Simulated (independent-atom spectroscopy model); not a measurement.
Calculated thin-foil intensities (RBEB ionisation, xraylib yields and rates) for an ideal detector. Only a fixed set of main lines is modelled (Kα, Kβ; from Sc Lℓ, Lη, Lα, Lβ1-4,6,15, Lγ1-3; from Gd Mα and Mβ, which are rough), and Siegbahn partners within 80 eV are merged at their weighted mean. Lines under 0.5 % are left out. Conditions: 200 keV beam, spectrum up to 20 keV.

Task: Which composition gives this spectrum?

```
energy (keV)  relative intensity
       0.525               100.0
       1.120                 3.0
       1.155                 1.1
       1.282                63.9
       1.317                27.0
       1.384                 3.8
       2.347                52.9
       2.444                27.4
       9.184                 1.7
      10.450                 3.3
      10.532                52.4
      10.551                29.2
      11.724                 7.7
      12.307                 1.5
      12.614                11.2
      12.620                 6.2
      12.794                 1.6
      14.765                 2.3
```

In this model the signal per atom, relative to the largest, is 0.315 for the peak at 0.525, 0.604 for the peak at 1.282, 1.00 for the peak at 2.347.

A. As₂Pb₃O₈
B. As₂PbO₆
C. As₂PbO₄
D. As₂Pb₃O₄

Result: B. Assignments: 0.525 O Kα1,2, 1.120 As Lℓ, 1.155 As Lη, 1.282 As Lα1,2, 1.317 As Lβ1, 1.384 As Lβ3,4, 2.347 Pb Mα1,2, 2.444 Pb Mβ, 9.184 Pb Lℓ, 10.450 Pb Lα2, 10.532 As Kα1,2, 10.551 Pb Lα1, 11.724 As Kβ1,3, 12.307 Pb Lβ4, 12.614 Pb Lβ1, 12.620 Pb Lβ2,15, 12.794 Pb Lβ3, 14.765 Pb Lγ1. Intensity over signal per atom gives O 100.0/0.315 ≈ 320, As 63.9/0.604 ≈ 110, Pb 52.9/1.00 ≈ 53, in the ratio 6 : 2 : 1.
